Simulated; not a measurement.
## How settings move the G0W0 gap of KCl (Fm-3m)

KCl (Fm-3m) from a database structure, relaxed with r2SCAN; one-shot G0W0 without spin-orbit coupling. No spin polarisation and no zero-point or thermal motion.

```
K Cl
1.0
     0.00000    3.14488    3.14488
     3.14488    0.00000    3.14488
     3.14488    3.14488    0.00000
K Cl
1 1
Cartesian
  0.0000 0.0000 0.0000
  3.1449 3.1449 3.1449
```

Gaps are read over the mesh points alone. G0W0 values are finite-basis, finite-mesh values.
```csv
start,potentials,frequency model,mesh,empty bands,screening cutoff (eV),Kohn-Sham gap (eV),G0W0 gap (eV)
PBE,PAW,contour deformation,6×6×6,185,120,5.19,7.87
PBE,PAW,contour deformation,6×6×6,460,220,5.19,8.03
PBE,PAW,contour deformation,6×6×6,846,300,5.19,8.07
HSE06,PAW,contour deformation,6×6×6,460,220,6.50,8.65
r2SCAN,PAW,contour deformation,6×6×6,460,220,5.83,8.38
PBE0,PAW,contour deformation,6×6×6,460,220,7.24,8.87
PBE,PAW,Godby-Needs pole,6×6×6,460,220,5.19,8.00
PBE,PAW,contour deformation,8×8×8,101,80,5.19,7.73
PBE,norm-conserving,contour deformation,6×6×6,460,220,5.19,8.03
```

Over the mesh points the PBE gap of 5.19 eV becomes a quasiparticle gap of 8.07 eV (direct at Γ), a change of +2.88 eV. Renormalisation factors Z lie between 0.80 and 0.87.

Raising bands and cutoff together moves the gap by +0.16 eV (120 to 220 eV), then +0.04 eV (220 to 300 eV); the last step is still large, so the basis limit isn't reached. Starting from HSE06 (6.50 eV against PBE's 5.19 eV) gives 8.65 eV, +0.62 eV from G0W0@PBE at the same screening cutoff. Starting from r2SCAN (5.83 eV against PBE's 5.19 eV) gives 8.38 eV, +0.35 eV from G0W0@PBE at the same screening cutoff. Starting from PBE0 (7.24 eV against PBE's 5.19 eV) gives 8.87 eV, +0.84 eV from G0W0@PBE at the same screening cutoff. The Godby-Needs plasmon pole differs from contour deformation by -0.03 eV. Norm-conserving potentials (wave cutoff 850 eV against 420 eV) shift the quasiparticle gap by 0.00 eV and the PBE gap by 0.00 eV. r2SCAN runs take a wave cutoff of 500 eV.

Time and hardware: 9 timed runs behind this (inputs of 2 atoms) took 47 s to 6.9 min of wall time each (median 2.1 min), on one NVIDIA H100 GPU, with 4 threads of AMD EPYC 7R13 (Zen 3). The hosts were shared with other jobs. The program was a development build.
